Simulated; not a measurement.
# Property card for BiSe

These are results of an electronic-structure code, DFT PBE+D3(BJ), scalar-relativistic, plane waves, PAW, not measurements.

Cutoff 420 eV; k points 10×10×8 on the computed 4-atom cell (Γ-centred); Gaussian smearing, width 0.10 eV; no spin polarisation.

The structure is relaxed at this level of theory with its symmetry kept. Whether it is the stable form of this composition wasn't checked.

```cif
data_structure
_symmetry_space_group_name_H-M 'P 1'
_symmetry_Int_Tables_number 1
_cell_length_a 4.2849
_cell_length_b 4.2849
_cell_length_c 6.1117
_cell_angle_alpha 99.084
_cell_angle_beta 99.084
_cell_angle_gamma 89.598
_cell_volume 109.40
loop_
_atom_site_label
_atom_site_type_symbol
_atom_site_fract_x
_atom_site_fract_y
_atom_site_fract_z
_atom_site_occupancy
Bi1 Bi 0.78703 0.78703 0.76985 1
Bi2 Bi 0.21297 0.21297 0.23015 1
Se1 Se 0.72215 0.72215 0.27084 1
Se2 Se 0.27785 0.27785 0.72916 1
```

Density of states at the Fermi level?

1.89 states/eV per cell.

Löwdin character within 0.5 eV of the Fermi level?

Bi 6p 72 %, Se 4p 20 %.

Bader charges (e)?

Bi (2 in the cell) 0.70, Se (2 in the cell) -0.70.

Spin-orbit coupling is left out, which matters for the bands of heavy elements.

Cost: 1 run of about 3.1 core-minutes, on AMD EPYC 7R43 (Zen 3) (shared hosts).